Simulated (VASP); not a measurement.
Here is a VASP 6.6.1 calculation.

INCAR

```
PREC = Accurate
ENCUT = 630
EDIFF = 1E-6
ISMEAR = -1
SIGMA = 0.05
LREAL = F
LASPH = T
NELM = 100
ALGO = Normal
ISIF = 3
LWAVE = F
LCHARG = F
GGA = PE
IBRION = 2
NSW = 60
EDIFFG = -0.01
```

Contents of KPOINTS:

```
regular mesh
0
Gamma
  8 8 4
```

File POSCAR:

```
GaP
1.0
    3.8417188846      0.0000000000      0.0000000000
   -1.9208594423      3.3270261483      0.0000000000
    0.0000000000      0.0000000000      6.3329327300
Ga P
2 2
Direct
    0.3333333333      0.6666666667      0.0000544900
    0.6666666667      0.3333333333      0.5000544900
    0.3333333333      0.6666666667      0.3739455100
    0.6666666667      0.3333333333      0.8739455100
```

Potentials or basis: VASP PAW PBE potentials, release 64 (Ga_d_GW, P_GW).

The run is started by

```console
$ cat potpaw_PBE.64/Ga_d_GW/POTCAR potpaw_PBE.64/P_GW/POTCAR > POTCAR
$ mpirun -np 1 vasp_std > vasp.out
```

Question: Predict the relaxed cell.

Answer: a = 3.877 Å, b = 3.877 Å, c = 6.391 Å, α = 90.00°, β = 90.00°, γ = 120.00°.

Question: Estimate the space group after relaxing (to 0.05 Å).

Answer: P6_3mc (No. 186).

Question: What does it give for the relaxed volume?

Answer: 20.80 Å³/atom.

Final structure:
```
CELL_PARAMETERS angstrom
3.87721 0.00000 0.00000
-1.93860 3.35776 0.00000
0.00000 0.00000 6.39055
ATOMIC_POSITIONS crystal
Ga 0.33333 0.66667 0.00007
Ga 0.66667 0.33333 0.50007
P 0.33333 0.66667 0.37393
P 0.66667 0.33333 0.87393
```

Timing: the PBE cell relaxation behind this (4 atoms in its input) took 83 s on one MPI rank of Intel Xeon Platinum 8559C (Emerald Rapids). The host was shared with other jobs, which can slow a run.
